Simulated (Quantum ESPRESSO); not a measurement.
# VWC2 (R-3m) in Quantum ESPRESSO: single point with PBEsol

Aim: the single point of VWC2 with PBEsol.

All numbers are computed with Quantum ESPRESSO 7.5; they aren't measurements. Logs are shortened: lines on timing, memory, paths and dates and some standing lists are left out, and cuts for length are marked.

## Step 1: The undisturbed crystal

The structure is trigonal, space group R-3m (No. 166). Conventional cell: a = 3.034 Å, b = 3.034 Å, c = 14.802 Å, α = 90.00°, β = 90.00°, γ = 120.00°. W (site symmetry -3m) has 6 C at 2.17 Å as nearest neighbours. V (site symmetry -3m) is surrounded by 6 C at 2.11 Å. Around C (site symmetry 3m) lie 3 V at 2.11 Å and 3 W at 2.17 Å.

The cell comes from a database or a generator and needn't be the stable form of this composition.

## Step 2: Single point, PBEsol, collinear spin, ferromagnetic start (atoms moved at random, drawn with an rms of 0.05 Å)

pw.in

```
&CONTROL
  calculation = 'scf'
  prefix = 'pwscf'
  outdir = './tmp'
  pseudo_dir = './pseudo'
  tprnfor = .true.
  tstress = .true.
  disk_io = 'nowf'
/
&SYSTEM
  ibrav = 0
  nat = 4
  ntyp = 3
  ecutwfc = 56
  ecutrho = 448
  nbnd = 28
  occupations = 'smearing'
  smearing = 'fd'
  degauss = 0.00367493
  nspin = 2
  starting_magnetization(1) = 0
  starting_magnetization(2) = 0.1538
  starting_magnetization(3) = 0
/
&ELECTRONS
  conv_thr = 8d-10
  electron_maxstep = 120
  mixing_beta = 0.3
/
ATOMIC_SPECIES
W    183.8400 w_pbesol_v1.2.uspp.F.UPF
V     50.9415 v_pbesol_v1.4.uspp.F.UPF
C     12.0110 c_pbesol_v1.2.uspp.F.UPF
CELL_PARAMETERS angstrom
   1.5170411163    0.8758640969    4.9338931930
  -1.5170411163    0.8758640969    4.9338931930
   0.0000000000   -1.7517281937    4.9338931930
ATOMIC_POSITIONS crystal
W     -0.0301180000    0.0035800000    0.0287690000
V      0.4847040000    0.5141710000    0.4992000000
C      0.2644730000    0.2465500000    0.2269760000
C      0.7428260000    0.7612280000    0.7605730000
K_POINTS automatic
10 10 10 0 0 0
```

Potentials or basis: GBRV 1.5 PBEsol.

Command:

```bash
$ OMP_NUM_THREADS=1 mpirun -n 2 pw.x -nk 2 -in pw.in > pw.out
```

pw.out:

```text
This program is part of the open-source Quantum ESPRESSO suite
     for quantum simulation of materials; please cite
         "P. Giannozzi et al., J. Phys.:Condens. Matter 21 395502 (2009);
         "P. Giannozzi et al., J. Phys.:Condens. Matter 29 465901 (2017);
         "P. Giannozzi et al., J. Chem. Phys. 152 154105 (2020);
     in publications or presentations arising from this work. More details at

     K-points division:     npool     =       2
     Subspace diagonalization in iterative solution of the eigenvalue problem:
     a serial algorithm will be used

     G-vector sticks info
     --------------------
     sticks:   dense  smooth     PW     G-vecs:    dense   smooth      PW
     Sum        1941     965    321                42501    15081    2917

     Using Slab Decomposition

     bravais-lattice index     =            0
     lattice parameter (alat)  =       9.8939  a.u.
     unit-cell volume          =     265.4432 (a.u.)^3
     number of atoms/cell      =            4
     number of atomic types    =            3
     number of electrons       =        35.00
     number of Kohn-Sham states=           28
     kinetic-energy cutoff     =      56.0000  Ry
     charge density cutoff     =     448.0000  Ry
     scf convergence threshold =      8.0E-10
     mixing beta               =       0.3000
     number of iterations used =            8  plain     mixing
     Exchange-correlation= SLA  PW   PSX  PSC
                           (   1   4  10   8   0   0   0)

     celldm(1)=   9.893913  celldm(2)=   0.000000  celldm(3)=   0.000000
     celldm(4)=   0.000000  celldm(5)=   0.000000  celldm(6)=   0.000000

     crystal axes: (cart. coord. in units of alat)
               a(1) = (   0.289753   0.167289   0.942368 )
               a(2) = (  -0.289753   0.167289   0.942368 )
               a(3) = (   0.000000  -0.334578   0.942368 )

     reciprocal axes: (cart. coord. in units 2 pi/alat)
               b(1) = (  1.725607  0.996280  0.353719 )
               b(2) = ( -1.725607  0.996280  0.353719 )
               b(3) = (  0.000000 -1.992559  0.353719 )

     PseudoPot. # 1 for W  read from file:
     w_pbesol_v1.2.uspp.F.UPF
     Pseudo is Ultrasoft + core correction, Zval = 14.0
     Generated by new atomic code, or converted to UPF format
     Using radial grid of  923 points,  8 beta functions with:
                l(1) =   0
                l(2) =   0
                l(3) =   0
                l(4) =   1
                l(5) =   1
                l(6) =   2
                l(7) =   2
                l(8) =   3
     Q(r) pseudized with  6 coefficients,  rinner =    1.350   1.350   1.350
                                                       1.350   1.350   1.350
                                                       1.350

     PseudoPot. # 2 for V  read from file:
     v_pbesol_v1.4.uspp.F.UPF
     Pseudo is Ultrasoft + core correction, Zval = 13.0
     Generated by new atomic code, or converted to UPF format
     Using radial grid of  853 points,  6 beta functions with:
                l(1) =   0
                l(2) =   0
                l(3) =   1
                l(4) =   1
                l(5) =   2
                l(6) =   2
     Q(r) pseudized with  8 coefficients,  rinner =    1.100   1.100   1.100
                                                       1.100   1.100

     PseudoPot. # 3 for C  read from file:
     c_pbesol_v1.2.uspp.F.UPF
     Pseudo is Ultrasoft + core correction, Zval =  4.0
     Generated by new atomic code, or converted to UPF format
     Using radial grid of  721 points,  4 beta functions with:
                l(1) =   0
                l(2) =   0
                l(3) =   1
                l(4) =   1
     Q(r) pseudized with  8 coefficients,  rinner =    1.100   1.100   1.100

     atomic species   valence    mass     pseudopotential
     W                14.00   183.84000     W ( 1.00)
     V                13.00    50.94150     V ( 1.00)
     C                 4.00    12.01100     C ( 1.00)

     Starting magnetic structure
     atomic species   magnetization
     W               0.000
     V               0.154
     C               0.000

     No symmetry found

   Cartesian axes

     site n.     atom                  positions (alat units)
         1        W      tau(   1) = (  -0.0097641  -0.0140650   0.0021024  )
         2        V      tau(   2) = (  -0.0085382   0.0000795   1.4117380  )
         3        C      tau(   3) = (   0.0051932   0.0095474   0.6954667  )
         4        C      tau(   4) = (  -0.0053320  -0.0028593   2.1341121  )

     number of k points=   504  Fermi-Dirac smearing, width (Ry)=  0.0037

     Number of k-points >= 100: set verbosity='high' to print them.

     Dense  grid:    42501 G-vectors     FFT dimensions: (  72,  72,  72)

     Smooth grid:    15081 G-vectors     FFT dimensions: (  48,  48,  48)

     Check: negative core charge=   -0.000003
     Generating pointlists ...
     new r_m :   0.1640 (alat units)  1.6231 (a.u.) for type    1
     new r_m :   0.1634 (alat units)  1.6171 (a.u.) for type    2
     new r_m :   0.1634 (alat units)  1.6171 (a.u.) for type    3

     Initial potential from superposition of free atoms

     starting charge      34.8985, renormalised to      35.0000

     negative rho (up, down):  3.118E-02 3.116E-02
     Starting wfcs are   31 randomized atomic wfcs

     Self-consistent Calculation

     iteration #  1     ecut=    56.00 Ry     beta= 0.30
     Davidson diagonalization with overlap
     ethr =  1.00E-02,  avg # of iterations =  4.0

     negative rho (up, down):  3.166E-02 3.184E-02

     total energy              =    -326.71421353 Ry
     estimated scf accuracy    <       1.39257540 Ry

     total magnetization       =     0.66 Bohr mag/cell
     absolute magnetization    =     0.87 Bohr mag/cell

     iteration #  2     ecut=    56.00 Ry     beta= 0.30
     Davidson diagonalization with overlap
     ethr =  3.98E-03,  avg # of iterations =  1.9

     negative rho (up, down):  3.210E-02 3.242E-02
[... 169 lines left out ...]
     total energy              =    -327.02651161 Ry
     estimated scf accuracy    <          2.1E-09 Ry

     total magnetization       =    -0.00 Bohr mag/cell
     absolute magnetization    =     0.00 Bohr mag/cell

     iteration # 17     ecut=    56.00 Ry     beta= 0.30
     Davidson diagonalization with overlap
     ethr =  6.02E-12,  avg # of iterations =  2.0

     negative rho (up, down):  3.405E-02 3.405E-02

     Magnetic moment per site  (integrated on atomic sphere of radius R)
     atom   1 (R=0.164)  charge=  9.2144  magn=  0.0000
     atom   2 (R=0.163)  charge= 10.0631  magn= -0.0000
     atom   3 (R=0.163)  charge=  3.3145  magn= -0.0000
     atom   4 (R=0.163)  charge=  3.3242  magn= -0.0000

     End of self-consistent calculation

     Number of k-points >= 100: set verbosity='high' to print the bands.

     the Fermi energy is    19.4614 ev

!    total energy              =    -327.02651162 Ry
     estimated scf accuracy    <          4.1E-10 Ry
     smearing contrib. (-TS)   =      -0.00154777 Ry
     internal energy E=F+TS    =    -327.02496384 Ry

     The total energy is F=E-TS. E is the sum of the following terms:
     one-electron contribution =     -53.07042317 Ry
     hartree contribution      =      47.38923117 Ry
     xc contribution           =     -67.70603700 Ry
     ewald contribution        =    -253.63773484 Ry

     total magnetization       =     0.00 Bohr mag/cell
     absolute magnetization    =     0.00 Bohr mag/cell

     convergence has been achieved in  17 iterations

     negative rho (up, down):  3.405E-02 3.405E-02

     Forces acting on atoms (cartesian axes, Ry/au):

     atom    1 type  1   force =     0.02052706    0.02293486    0.00637534
     atom    2 type  2   force =     0.01225044    0.01270006   -0.00185060
     atom    3 type  3   force =    -0.03426205   -0.03544003    0.00975924
     atom    4 type  3   force =     0.00148454   -0.00019489   -0.01428398

     Total force =     0.063515     Total SCF correction =     0.000037

     Computing stress (Cartesian axis) and pressure

     negative rho (up, down):  3.405E-02 3.405E-02
          total   stress  (Ry/bohr**3)                   (kbar)     P=      -92.73
  -0.00061212   0.00004925   0.00011110          -90.05        7.25       16.34
   0.00004925  -0.00066278   0.00001965            7.25      -97.50        2.89
   0.00011110   0.00001965  -0.00061623           16.34        2.89      -90.65

=------------------------------------------------------------------------------=
   JOB DONE.
=------------------------------------------------------------------------------=
```

Run time: 21 min. Hardware: 2 MPI ranks of Arm Neoverse V2, shared host; peak memory 1.3 GiB.

Results:

```
Free energy                                           : -4449.4224 eV
Pressure                                              : -9.3 GPa
Largest force                                         : 1.292 eV/Å
Band gap on the k mesh                                : none (metal or under the smearing width)
Net moment                                            : 0.00 μB per cell
Absolute moment                                       : 0.00 μB per cell
Valence electrons inside the program's atomic spheres : W 9.21; V 10.06; C 3.31, 3.32
```

Forces on the atoms (eV/Å):
```
W    0.528  0.590  0.164
V    0.315  0.327 -0.048
C   -0.881 -0.911  0.251
C    0.038 -0.005 -0.367
```

Stress tensor (GPa, compression positive):
```
-9.00  0.72  1.63
 0.72 -9.75  0.29
 1.63  0.29 -9.07
```

Levels at points of the mesh, in eV from the Fermi level:
Spin up:
| k point | band 13 | band 14 | band 15 | band 16 | band 17 | band 18 | band 19 | band 20 | band 21 | band 22 |
| --- | --- | --- | --- | --- | --- | --- | --- | --- | --- | --- |
| (0.00, 0.00, 0.00) | -5.49 | -2.01 | -1.94 | -1.80 | -0.87 | -0.61 | 0.06 | 0.15 | 0.40 | 1.20 |
| (0.00, 0.00, -0.50) | -5.95 | -4.75 | -4.39 | -3.63 | -0.87 | -0.56 | 0.90 | 1.51 | 2.16 | 3.09 |
| (0.00, -0.50, -0.50) | -5.41 | -5.21 | -4.58 | -1.81 | -1.68 | 0.67 | 0.95 | 1.06 | 1.67 | 2.33 |
| (-0.50, -0.50, -0.50) | -4.56 | -4.31 | -3.78 | -3.67 | -0.71 | -0.47 | -0.41 | -0.27 | 0.69 | 1.12 |
| (-0.50, 0.00, 0.00) | -5.81 | -4.61 | -4.54 | -3.80 | -0.98 | -0.39 | 0.90 | 1.55 | 2.17 | 3.07 |
| (0.00, -0.50, 0.00) | -5.93 | -4.68 | -4.43 | -3.65 | -0.98 | -0.48 | 0.90 | 1.51 | 2.17 | 3.07 |
| (0.50, 0.00, 0.50) | -5.37 | -5.25 | -4.53 | -1.82 | -1.66 | 0.71 | 0.94 | 1.05 | 1.67 | 2.32 |
| (-0.50, -0.50, 0.00) | -5.44 | -5.21 | -4.46 | -1.79 | -1.73 | 0.72 | 0.91 | 1.03 | 1.65 | 2.34 |
Spin down:
```csv
k point,band 13,band 14,band 15,band 16,band 17,band 18,band 19,band 20,band 21,band 22
"(0.00, 0.00, 0.00)",-5.49,-2.01,-1.94,-1.80,-0.87,-0.61,0.06,0.15,0.40,1.20
"(0.00, 0.00, -0.50)",-5.95,-4.75,-4.39,-3.63,-0.87,-0.56,0.90,1.51,2.16,3.09
"(0.00, -0.50, -0.50)",-5.41,-5.21,-4.58,-1.81,-1.68,0.67,0.95,1.06,1.67,2.33
"(-0.50, -0.50, -0.50)",-4.56,-4.31,-3.78,-3.67,-0.71,-0.47,-0.41,-0.27,0.69,1.12
"(-0.50, 0.00, 0.00)",-5.81,-4.61,-4.54,-3.80,-0.98,-0.39,0.90,1.55,2.17,3.07
"(0.00, -0.50, 0.00)",-5.93,-4.68,-4.43,-3.65,-0.98,-0.48,0.90,1.51,2.17,3.07
"(0.50, 0.00, 0.50)",-5.37,-5.25,-4.53,-1.82,-1.66,0.71,0.94,1.05,1.67,2.32
"(-0.50, -0.50, 0.00)",-5.44,-5.21,-4.46,-1.79,-1.73,0.72,0.91,1.03,1.65,2.34
```
